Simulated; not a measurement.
Density of states of CaPb₃ (Pm-3m, a = 4.862 Å, b = 4.862 Å, c = 4.862 Å, α = 90.00°, β = 90.00°, γ = 90.00°), in states per eV and primitive cell, averaged over bins of 0.5 eV. All numbers below come from DFT PBEsol, scalar-relativistic, plane waves, PAW.

Settings: cutoff 420 eV, Γ-centred mesh 10×10×10 on the computed 4-atom cell, Gaussian smearing of 0.10 eV; no spin polarisation.

The cell is relaxed at this level. The states (both spins) are summed by tetrahedra on a 15×15×15 mesh at the self-consistent density. Energies are bin centres; the table starts no lower than −8 eV and ends at 6 eV, or lower where the solved bands end.

It is a metal at this level.

```csv
E − E_F (eV),total,Pb 6p,Pb 6s,Ca 4s
-7.80,1.71,0.26,1.43,0.01
-7.30,1.42,0.18,1.22,0.00
-6.80,1.06,0.06,0.98,0.00
-6.30,0.03,0.00,0.03,0.00
-5.80,0.00,0.00,0.00,0.00
-5.30,0.00,0.00,0.00,0.00
-4.80,0.00,0.00,0.00,0.00
-4.30,0.05,0.05,0.00,0.00
-3.80,0.86,0.75,0.02,0.06
-3.30,1.79,1.54,0.09,0.10
-2.80,2.26,1.97,0.15,0.08
-2.30,2.29,2.04,0.13,0.03
-1.80,2.65,2.30,0.19,0.03
-1.30,2.37,1.94,0.24,0.03
-0.80,2.33,1.83,0.25,0.04
-0.30,1.22,0.96,0.11,0.01
0.20,2.32,1.79,0.20,0.03
0.70,2.12,1.56,0.21,0.02
1.20,2.17,1.47,0.20,0.04
1.70,2.36,1.41,0.13,0.18
2.20,2.18,1.06,0.11,0.23
2.70,5.24,1.37,0.07,0.40
3.20,6.48,1.51,0.05,0.27
```

The columns after the total are the Löwdin projections on the occupied valence shells of the potentials. The rest of the total lies in shells that are empty in the free atom, which aren't projected, and between the atoms.

Spin-orbit coupling is left out, which matters for the bands of heavy elements.

Cost: 1 run of about 0.93 core-minutes, on Arm Neoverse V1 (shared hosts).